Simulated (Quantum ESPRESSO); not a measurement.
**MnSe under changes of volume**

One of the cells (20.443 Å³/atom); the others are scaled copies at fixed shape and fractional positions:

```
Se Mn
1.0
     0.00000    2.73429    2.73429
     2.73429    0.00000    2.73429
     2.73429    2.73429    0.00000
Se Mn
1 1
Direct
  0.50000 0.50000 0.50000
  0.00000 0.00000 0.00000
```

The cell is a database's computed one.

```yaml
Program: Quantum ESPRESSO 7.5
Functional: PBE
Dispersion: D3(BJ)
Potentials_or_basis: PseudoDojo 0.4.1 SR PBE standard
Cutoff: 1306 eV
Density_cutoff: 5225 eV
k_mesh: 8 × 8 × 8
Occupations: fermi-dirac, width 0.05 eV
Spin: collinear spin, ferromagnetic start
Starting_moments: "[0.0, 4.0] μB"
```

```tsv
volume (Å³/atom)	energy over the lowest point (meV/atom)	pressure (GPa)	moment (μB per cell)
19.216	0.00	-1.4	4.67
19.625	5.56	-2.8	4.69
20.034	14.44	-3.9	4.72
20.443	25.74	-4.8	4.76
20.851	38.95	-5.5	4.80
21.260	53.79	-6.2	4.85
21.669	?	?	?
```

Q: What does the run at 21.669 Å³/atom give?

A: Energy over the lowest point 70.26 meV/atom; pressure -6.8 GPa; moment 4.88 μB per cell.

Worked out: A Birch-Murnaghan fit of order 3 (a polynomial in V^(-2/3)) to the other rows has its minimum at 18.86 Å³/atom, just outside them, with B0 = V·E''(V) = 85 GPa (rough, since the energies scatter). It gives 69.66 meV/atom at 21.669 Å³/atom, against the run's 70.26, and -dE/dV = -6.4 GPa, against -6.8. A parabola through the other rows of the moment, of slope 0.147 μB per Å³/atom there, extrapolates to 4.91 μB, against the run's 4.88.

Energies are extrapolated to zero smearing.

Caveats: a cell with one magnetic atom can't hold antiferromagnetic order, which such compounds often take; pairwise dispersion overbinds metals, which lowers pressure and volume.

Timing: 7 timed runs behind this (PBE+D3(BJ) single point; inputs of 2 atoms) took 1.8 to 2.1 min of wall time each (median 1.9 min), on one thread of Arm Neoverse V2. Launch command: `OMP_NUM_THREADS=1 pw.x -in pw.in > pw.out`. The hosts were shared with other jobs, which can slow a run.
